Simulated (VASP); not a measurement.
Here is a VASP 6.6.1 calculation.

Contents of INCAR:

```
SYSTEM = TaP
ALGO = Fast
EDIFF = 1E-6
ENCUT = 520
GGA = PE
ISIF = 2
ISMEAR = 0
LASPH = .TRUE.
LCHARG = .FALSE.
LREAL = .FALSE.
LWAVE = .FALSE.
NBANDS = 24
NELM = 100
PREC = Accurate
SIGMA = 0.1
```

KPOINTS

```
k-points
0
G
  16 16 16
  0 0 0
```

File POSCAR:

```
TaP
1.0
   -1.7520144698      1.7520144698      5.2110787548
    1.7520144698     -1.7520144698      5.2110787548
    1.7520144698      1.7520144698     -5.2110787548
Ta P
2 2
Direct
    0.0000000000      0.0000000000      0.0000000000
    0.7500000000      0.2500000000      0.5000000000
    0.5000000000      0.5000000000      0.0000000000
    0.2500000000      0.7500000000      0.5000000000
```

Potentials or basis: VASP PAW PBE potentials, release 64 (Ta_pv, P).

Command:

```bash
$ cat potpaw_PBE.64/Ta_pv/POTCAR potpaw_PBE.64/P/POTCAR > POTCAR
$ mpirun -np 1 vasp_std > vasp.out
```

**Question.** What does it give for the band gap on the k mesh?

**Answer.** None (metal or under the smearing width).

**Question.** What does it give for the pressure?

**Answer.** 0.1 GPa.

Stress tensor (GPa, compression positive):
```
0.12 0.00 0.00
0.00 0.12 0.00
0.00 0.00 0.03
```

The run has no spin-orbit coupling, so splittings on Ta are missing.

The PBE single point behind this (4 atoms in its input) took 15 min on one MPI rank of AMD EPYC 9R45 (Zen 5). The host was shared with other jobs.
